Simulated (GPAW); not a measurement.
CuI (Marshite) in GPAW: the effect of target pressure

CuI (Marshite):

```
CELL_PARAMETERS angstrom
0.00000 3.03150 3.03150
3.03150 0.00000 3.03150
3.03150 3.03150 0.00000
ATOMIC_POSITIONS crystal
I 0.00000 0.00000 0.00000
Cu 0.75000 0.75000 0.75000
```

Alike in all runs:

* Program: GPAW 26.7.0
* Task: relaxation of cell and atoms
* Functional: PBEsol
* Potentials or basis: PAW data sets generated in the run's folder for this functional
* Cutoff: 600 eV
* Basis: pw
* k mesh: 8 × 8 × 8
* Occupations: fermi-dirac, width 0.05 eV
* Spin: no spin polarisation

Each run relaxes the cell or the atoms first.

```tsv
target pressure	target pressure	relaxed volume (Å³/atom)	gap on the mesh (eV)
0 GPa	-	?	?
2 GPa	2 GPa	25.69	1.25
5 GPa	5 GPa	24.52	1.39
10 GPa	10 GPa	23.11	1.58
20 GPa	20 GPa	21.22	1.88
30 GPa	30 GPa	19.91	1.80
```

Q: What does the run with target pressure 0 GPa give?

A: Relaxed volume 26.65 Å³/atom; gap on the mesh 1.15 eV.

Worked out: In Murnaghan's law V^(-B') rises as a straight line in P. The other rows fit best with B' = 4.4, V0 = 26.62 Å³/atom and B0 = 51 GPa, which gives 26.62 Å³/atom at 0 GPa, against the run's 26.65. A parabola through the other rows of the gap on the mesh, of slope 0.0639 eV per GPa there, extrapolates to 1.11 eV, against the run's 1.15.

Caveats: with this Cu data set, volumes or pressures lay over 1.5 % or 2 GPa off other programs in two to four cells of ten; the real-space grid changes only in steps as the cell moves; spin-orbit coupling is left out, which moves the levels of the heavy elements; the volume moved by over 15 % at a fixed basis, so the end points are rough (some runs).

A k mesh can miss the band edges.

Runs at the PBE level aren't shown here.

Time and hardware: 6 timed runs behind this (PBEsol cell relaxation; inputs of 2 atoms) took 74 s to 2 min of wall time each (median 98 s), on one thread of Intel Xeon Platinum 8259CL (Skylake/Cascade Lake). The hosts were shared, so the times are rough.
